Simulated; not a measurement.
Method: DFT PBEsol, scalar-relativistic, plane waves, PAW.

Settings: cutoff 420 eV, Γ-centred mesh 10×10×10 on the computed 4-atom cell, Gaussian smearing of 0.10 eV; no spin polarisation.

Structure with the computed forces (eV/Å) in the last three columns:

```xyz
4
Lattice="3.6374 0.0000 0.0000 0.0000 3.6374 0.0000 0.0000 0.0000 3.6374" Properties=species:S:1:pos:R:3:forces:R:3 pbc="T T T" pressure_GPa=0.35
Al    0.0000    0.0000    0.0000    0.1040    0.4690   -0.0140
Cu    1.8462    1.9543   -0.0579   -0.1830   -0.8850    0.3980
Cu    1.8187    0.0000    1.8187   -0.0070    0.4370   -0.2070
Cu    0.0000    1.8187    1.8187    0.0850   -0.0220   -0.1770
```

Stress tensor (GPa, compression positive):

```
 0.32  0.19 -0.08
 0.19  0.29 -0.45
-0.08 -0.45  0.43
```

Time and hardware: the PBEsol single point behind this (4 atoms in its input) took 40 s of wall time on one thread (processor not recorded). The program was a development build.
